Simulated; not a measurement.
CaNi2As2:

```
As Ni Ca
1.0
    -2.02844    2.02844    4.97312
     2.02844   -2.02844    4.97312
     2.02844    2.02844   -4.97312
As Ni Ca
2 2 1
Cartesian
  0.0000 0.0000 6.2880
  0.0000 0.0000 3.6582
  2.0284 0.0000 2.4866
  0.0000 2.0284 2.4866
  0.0000 0.0000 0.0000
```

The cell is a database's computed one.

* Program: an electronic-structure code
* Task: single point
* Functional: PBE
* Potentials or basis: built-in PAW
* Cutoff: 420 eV (not typed: the program's choice for these potentials)
* k mesh: 9 × 9 × 9
* Occupations: fermi-dirac, width 0.05 eV
* Spin: collinear spin, ferromagnetic start
* Starting moments: [0.0, 0.0, 1.0, 1.0, 0.0] μB

On this cell: pressure 2.8 GPa; largest force 0.213 eV/Å; net moment 0.00 μB per cell; band gap on the k mesh none (metal or under the smearing width).

The same run follows on a disturbed copy (atoms moved at random, drawn with an rms of 0.05 Å):

```
CELL_PARAMETERS angstrom
-2.02844 2.02844 4.97312
2.02844 -2.02844 4.97312
2.02844 2.02844 -4.97312
ATOMIC_POSITIONS crystal
As 0.63615 0.63210 0.00652
As 0.37395 0.36630 0.00244
Ni 0.24814 0.72689 0.48622
Ni 0.75984 0.25971 0.50372
Ca 0.00168 0.99492 0.98750
```

Task: What does the disturbed cell give?

Result: The energy (extrapolated to zero smearing) moves by +6.9 meV/atom; pressure 2.8 GPa; largest force 0.473 eV/Å; net moment 0.00 μB per cell; band gap on the k mesh none (metal or under the smearing width).

Forces in eV/Å, atoms in the order of the input:
```
As  -0.032 -0.109  0.026
As  -0.396 -0.155  0.205
Ni   0.299  0.046  0.239
Ni   0.012  0.100 -0.318
Ca   0.118  0.118 -0.151
```

Stress tensor (GPa, compression positive):
```
 1.84  0.01 -0.64
 0.01  4.05 -0.13
-0.64 -0.13  2.40
```

Caveats: the starting moments weren't kept.

Cost: of two timed runs behind this (PBE single point; inputs of 5 atoms), the shorter took 19 s of wall time and the longer 3.1 min, on 2 threads of AMD EPYC 7B13 (Zen 3). Launch command: `dft run input.yaml --threads 2 --pin off --max-ram 5120MiB --backend cpu --events-out ev --progress --plain --runs-dir out`. The hosts were shared with other jobs. The program was a development build.
